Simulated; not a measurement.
# Nb2O5 (C2): single point with PBE

Aim: the single point of Nb2O5 with PBE.

All numbers are computed with an electronic-structure code; they aren't measurements. Logs are shortened: lines on timing, memory, paths and dates and some standing lists are left out, and cuts for length are marked.

### 1 The cell of the first run

Symmetry: C2, No. 5, monoclinic system. Conventional cell: a = 6.182 Å, b = 5.253 Å, c = 5.935 Å, α = 90.00°, β = 118.15°, γ = 90.00°. Nb (site symmetry 1) is surrounded by 5 O at 1.93 to 2.18 Å. Around O (site symmetry 1) lie 2 Nb at 1.94 to 2.11 Å. O (site symmetry 1) is surrounded by 2 Nb at 1.93 to 2.06 Å. O (site symmetry 2) is surrounded by 4 Nb at 2.18 to 2.42 Å and 2 O at 2.36 Å.

The cell comes from a database or a generator and needn't be the stable form of this composition.

### 2 Single point, PBE (strained by +2 %)

Input file input.yaml:

```yaml
crystal:
  lattice:
    - [3.091102, -2.626306, 0.0]
    - [3.091102, 2.626306, 0.0]
    - [-2.800159, 0.0, 5.23335786]
  atoms:
    - { symbol: Nb, position: [0.150302, 0.229092, 0.295059] }
    - { symbol: Nb, position: [0.770908, 0.849698, 0.704941] }
    - { symbol: O, position: [0.362684, 0.791066, 0.353734] }
    - { symbol: O, position: [0.762114, 0.88408, 0.036049] }
    - { symbol: O, position: [0.11592, 0.237886, 0.963951] }
    - { symbol: O, position: [0.208934, 0.637316, 0.646266] }
    - { symbol: O, position: [0.71714, 0.28286, 0.5] }
hamiltonian:
  xc: pbe
  pseudopotentials: { kind: paw }
kpoints:
  mp_grid: { grid: [5, 5, 4] }
scf:
  occupations: { method: fermi_dirac, width: 0.05 }
output:
  forces: true
  stress: true
  eigenvalues: true
```

Potentials or basis: built-in PAW.

Started as:

```console
> dft run input.yaml --threads 4 --pin off --max-ram 11264MiB --backend cpu --events-out ev --progress --plain --runs-dir out
```

The program printed:

```text
Warning: RAYON_NUM_THREADS=4 ignored (pool sized by the plan → 4); use --threads N
Engine: dft, x86_64-unknown-linux-gnu
Pseudopotentials: kind: paw
Pseudopotential: Nb, paw, valence charge 13, recommended cutoff 420 eV (normal), Nb.paw
Pseudopotential: O, paw, valence charge 6, recommended cutoff 420 eV (normal), O.paw
Functional definition: PBE
  parameter kappa = 0.804
  parameter beta = 0.06672455060314922
  exchange = pbe_x(kappa = kappa, mu = beta*pi^2/3)
  correlation = pbe_c(beta = beta)
Crystal: 7 atoms, lattice volume = 84.971 Å³
Basis set: ecut = 420 eV, 1677 PW (Γ), exchange–correlation on 60×60×80 points (8 copies of the dense FFT grid, shifted against one another)
Bands: 35, of which v1, the nominal top of the filled ones, is band 28 counted from 1 (27 counted from 0)
Symmetry: 2 space group operations
Space group: C2 (ITA 5), of the structure as read, at distance tolerance 4.4e-5 Å
k-points: 33 of 100 (time reversal used)
Non-local potential: Nb, projectors of the file, l = 0: 3, l = 1: 2, l = 2: 2, l = 3: 1
Non-local potential: O, projectors of the file, l = 0: 2, l = 1: 2, l = 2: 1
PAW form: soft (Blöchl's): semilocal exchange-correlation on the pseudo side does not see the compensation charge
PAW one-centre angular grid: Nb, 590 points (default); XC on 64 Gauss nodes
PAW one-centre angular grid: O, 110 points (default); XC on 64 Gauss nodes
Initial density: superposition of atomic densities (neutral atoms: chi_scale 0, normalization atom), corrected by the library's trained network
Initial wavefunctions: pseudopotential atomic-orbital guess
Functional: x = pbe(κ = 0.804, μ = 0.2195149727645171), c = pbe(β = 0.06672455060314922)
SCF iter   1: F=—  HF=-11945.366016 eV  |F-HF|=—  |Δ(HF+E_count)|=         —  Δρ=7.32e-3  dr2=2.60e-2  ethr=1.77e-3  ⟨swp⟩=6.1  Hψ=4795  notcnv=0
preconditioner: auto → Resta (q_TF=auto, 2.545 Å⁻¹)  ε∞=7.5  [insulator: Δε(μ)=1.923 eV  Ē_g=9.994 eV  σ=0.050 eV  W_gap=1.00  n_scr=28 (ndim 8)  ℏωp=25.5 eV  f_vac=0.061  D(μ)=0.00/eV (n_scr^D=0)  ε∞_Penn≈7.5]
SCF iter   2: F=—  HF=-11945.366870 eV  |F-HF|=—  |Δ(HF+E_count)|=   8.54e-4  Δρ=4.01e-3  dr2=6.10e-3  ethr=4.64e-5  ⟨swp⟩=2.7  Hψ=2067  notcnv=0  defer=38
SCF iter   3: F=—  HF=-11945.367640 eV  |F-HF|=—  |Δ(HF+E_count)|=   7.70e-4  Δρ=1.93e-3  dr2=2.32e-3  ethr=1.09e-5  ⟨swp⟩=2.0  Hψ=1661  notcnv=0  defer=38
SCF iter   4: F=—  HF=-11945.368020 eV  |F-HF|=—  |Δ(HF+E_count)|=   3.80e-4  Δρ=3.54e-4  dr2=1.38e-4  ethr=4.15e-6  ⟨swp⟩=2.0  Hψ=1564  notcnv=0  defer=38
SCF iter   5: F=—  HF=-11945.368090 eV  |F-HF|=—  |Δ(HF+E_count)|=   7.04e-5  Δρ=3.37e-4  dr2=9.38e-5  ethr=2.46e-7  ⟨swp⟩=2.0  Hψ=1757  notcnv=0  defer=38
SCF iter   6: F=—  HF=-11945.368083 eV  |F-HF|=—  |Δ(HF+E_count)|=   7.89e-6  Δρ=9.46e-5  dr2=8.59e-6  ethr=1.68e-7  ⟨swp⟩=2.0  Hψ=1688  notcnv=0  defer=38
SCF iter   7: F=—  HF=-11945.368089 eV  |F-HF|=—  |Δ(HF+E_count)|=   6.42e-6  Δρ=3.23e-5  dr2=9.67e-7  ethr=1.53e-8  ⟨swp⟩=2.0  Hψ=1616  notcnv=0  defer=38
SCF iter   8: F=—  HF=-11945.368090 eV  |F-HF|=—  |Δ(HF+E_count)|=   9.68e-7  Δρ=3.42e-5  dr2=9.27e-7  ethr=1.73e-9  ⟨swp⟩=2.0  Hψ=1753  notcnv=0  defer=38
SCF iter   9: F=-11945.368090 eV  HF=-11945.368090 eV  |F-HF|=4.05e-8  |Δ(HF+E_count)|=   5.89e-8  Δρ=5.38e-6  dr2=2.42e-8  ethr=1.79e-10  ⟨swp⟩=7.0  Hψ=5039  notcnv=0
SCF 1 converged in 9 iterations: F = -11945.368090 eV  dr2 = 2.42e-8
SCF converged after 9 iterations
Free energy (F): -11945.368090 eV
Harris-Foulkes:  -11945.368090 eV  (|F-HF|=4.05e-8)
Internal energy: -11945.368090 eV  (E = F + TS)
E sigma→0 (E₀):  -11945.368090 eV
Fermi energy:    9.957279 eV
--- Per-component energies (eV) ---
  E_band       = -350.550387
  E_kinetic    = 1650.135993
  E_local      = -3714.063034  (includes V_loc(G=0)·N_el)
  E_nonlocal   = 469.853308
  E_hartree    = 1261.223294
  E_xc         = -716.788717
  E_vxc        = -892.119711  (∫ρ·V_xc dr)
  E_paw        = -6931.763808  (= ΣΔE_a)
  E_vpaw       = -386.814515  (= ΣTr[D̂ρ^β])
  E_aug_tail   = 0.012127  (compensation charges beyond the density's cutoff)
  E_ewald      = -3963.977253
  E_smearing   = -0.000000  (= −TS)
  E_closure    = -0.000000  (closes the sum)
  Σ components = -11945.368090   (vs F -11945.368090, Δ=0.00e0)
--- Forces (eV/Å), atoms counted from 1 ---
  atom   1  Nb    -0.00155911    -0.33947230    -0.92932929
  atom   2  Nb     0.00155911    -0.33947230     0.92932929
  atom   3  O      0.18810497     0.30689978     0.35081089
  atom   4  O      0.87108191    -0.06049321    -0.54688358
  atom   5  O     -0.87108191    -0.06049321     0.54688358
  atom   6  O     -0.18810497     0.30689978    -0.35081089
  atom   7  O      0.00000000     0.18615537     0.00000000
  max |Σ_I F_I| component: 2.39e-5 eV/Å
--- Stress (GPa, compression-positive) ---
       -7.770365       0.000000      -0.673902
        0.000000      -6.443287       0.000000
       -0.673903       0.000000     -16.378186
  P = ⅓ Tr σ = -10.1973 GPa (-101.973 kbar)
--- Band table (eV; the first three rows and the last of 33) ---
  k-point 0: bands = ["-46.4821", "-46.4389", "-22.8149", "-22.6641", "-22.5117", "-22.4841", "-22.4356", "-22.3049", "-9.3698", "-7.7920", "-7.6598", "-7.4312", "-7.1643", "3.5511", "3.7713", "4.2229", "4.6113", "5.4592", "5.5828", "5.7763", "6.3220", "6.4852", "6.8075", "7.1720", "7.4772", "7.7259", "8.0620", "9.0178", "11.9086", "12.0249", "12.2858", "12.8708", "12.9720", "13.6452", "14.0408"]
  k-point 1: bands = ["-46.4758", "-46.4452", "-22.7596", "-22.6689", "-22.5404", "-22.4715", "-22.4249", "-22.3550", "-9.2090", "-7.8406", "-7.6870", "-7.5882", "-7.1279", "3.5722", "3.8748", "4.0908", "4.8499", "5.0893", "5.6318", "5.8532", "6.1947", "6.3970", "7.1026", "7.3191", "7.4374", "7.7435", "8.1766", "8.7992", "11.7559", "12.0082", "12.6069", "12.8807", "13.1209", "13.4940", "14.0471"]
  k-point 2: bands = ["-46.4613", "-46.4597", "-22.6917", "-22.6391", "-22.5929", "-22.4829", "-22.4151", "-22.4035", "-8.9947", "-7.9883", "-7.7109", "-7.6974", "-7.0967", "3.6747", "3.8296", "4.1528", "4.7441", "4.9691", "5.5590", "5.9257", "6.1362", "6.7808", "7.0704", "7.2694", "7.4195", "8.0683", "8.1888", "8.3530", "12.0346", "12.2139", "12.2944", "12.9120", "13.0243", "13.6610", "14.1395"]
  k-point 32: bands = ["-46.4713", "-46.4449", "-22.7661", "-22.7266", "-22.5777", "-22.5208", "-22.4163", "-22.3746", "-8.2982", "-7.8958", "-7.8142", "-7.5126", "-7.3557", "3.5843", "3.6975", "4.4205", "4.5376", "5.0811", "5.6030", "5.8133", "6.1629", "6.4794", "7.0278", "7.3152", "7.3767", "8.0236", "8.4311", "8.7239", "11.1723", "11.5002", "11.6553", "12.4912", "13.1821", "13.7975", "14.0208"]
```

Wall time 2.3 s (4 threads of Intel Xeon 6975P-C (Granite Rapids), shared host); peak memory 0.43 GiB.

Results:

```yaml
Free_energy: -11945.3681 eV
Pressure: -10.2 GPa
Largest_force: 1.030 eV/Å
Band_gap_on_the_k_mesh: 1.95 eV, indirect (least direct gap 2.35 eV)
```

Forces in eV/Å, atoms in the order of the input:
```
Nb  -0.002 -0.339 -0.929
Nb   0.002 -0.339  0.929
O    0.188  0.307  0.351
O    0.871 -0.060 -0.547
O   -0.871 -0.060  0.547
O   -0.188  0.307 -0.351
O    0.000  0.186  0.000
```

Stress tensor (GPa, compression positive):
```
 -7.77   0.00  -0.67
  0.00  -6.44   0.00
 -0.67   0.00 -16.38
```

Levels at points of the mesh, in eV from the valence-band top:
```
            k point  band 26  band 27  band 28  band 29  band 30  band 31
 (0.00, 0.00, 0.00)    -1.29    -0.96     0.00     2.89     3.01     3.27
(0.00, 0.00, -0.50)    -0.95    -0.83    -0.66     3.02     3.20     3.28
```

Caveat: odd divisions of the mesh miss points on the zone boundary, where band edges often lie, so the gap on the mesh can be too wide; the pressure holds a Pulay correction of +0.7 GPa for the finite cutoff; forces of over 1 eV/Å show positions far from the minimum, so gaps and moduli don't describe the material at rest. A k mesh can miss the band edges.
